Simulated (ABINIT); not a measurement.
Crystal: SnSe2.

```
Sn Se
1.0
     3.81100    0.00000    0.00000
    -1.90550    3.30042    0.00000
     0.00000    0.00000    6.13600
Sn Se
1 2
Direct
  0.00000 0.00000 0.00000
  0.66667 0.33333 0.75100
  0.33333 0.66667 0.24900
```

| Property | Result |
| --- | --- |
| Program | ABINIT 10.8.3 (patched build) |
| Task | relaxation of cell and atoms |
| Functional | PBE |
| Potentials or basis | JTH PAW PBE v2.0 |
| Cutoff | 599 eV |
| k mesh | 5 × 5 × 3 |
| Occupations | fermi-dirac, width 0.05 eV |
| Spin | no spin polarisation |

At the start: pressure 5.7 GPa; volume 25.73 Å³/atom.

Question: How do energy, volume and symmetry change on relaxing?

Answer: Over 15 steps the energy falls by 42.4 meV/atom and the volume is 30.10 Å³/atom (+17.0 %); space group P-3m1 (No. 164, to 0.05 Å).

Step by step:
| step | energy change (eV) | largest force (eV/Å) | pressure (GPa) | volume (Å³) |
| --- | --- | --- | --- | --- |
| 1 | 0.0000 | 0.7453 | 5.65 | 77.18 |
| 2 | -0.0446 | 0.4983 | 4.20 | 78.19 |
| 3 | -0.0991 | 0.0876 | 0.79 | 81.05 |
| 4 | -0.1006 | 0.1371 | 0.44 | 81.47 |
| 5 | -0.1023 | 0.1657 | 0.12 | 82.03 |
| 6 | -0.1053 | 0.1625 | -0.23 | 82.93 |
| 7 | -0.1084 | 0.1066 | -0.31 | 83.79 |
| 8 | -0.1104 | 0.0292 | -0.23 | 84.43 |
| 9 | -0.1111 | 0.0152 | -0.08 | 84.52 |
| 10 | -0.1119 | 0.0710 | 0.17 | 84.55 |
| 11 | -0.1139 | 0.1061 | 0.42 | 84.63 |
| 12 | -0.1186 | 0.1362 | 0.68 | 85.47 |
| 13 | -0.1231 | 0.1037 | 0.69 | 86.97 |
| 14 | -0.1261 | 0.0361 | 0.32 | 88.51 |
| 15 | -0.1273 | 0.0075 | 0.01 | 90.31 |

Final structure:
```cif
data_structure
_symmetry_space_group_name_H-M 'P 1'
_symmetry_Int_Tables_number 1
_cell_length_a 3.8793
_cell_length_b 3.8793
_cell_length_c 6.9295
_cell_angle_alpha 90.000
_cell_angle_beta 90.000
_cell_angle_gamma 120.000
_cell_volume 90.31
loop_
_atom_site_label
_atom_site_type_symbol
_atom_site_fract_x
_atom_site_fract_y
_atom_site_fract_z
_atom_site_occupancy
Sn1 Sn 0.00000 0.00000 0.00000 1
Se1 Se 0.66667 0.33333 0.77045 1
Se2 Se 0.33333 0.66667 0.22955 1
```

Caveat: the volume moved by over 15 %; the log and the count of SCF iterations are those of the last ABINIT call alone; this functional lacks dispersion, which binds the layers, so the pressure and a relaxed spacing across them are unreliable, and here the layers came unbound.

Time and hardware: a run of the PBE cell relaxation behind this (3 atoms in its input) needed 4.9 min on one thread of Arm Neoverse V2. The host was shared with other jobs.
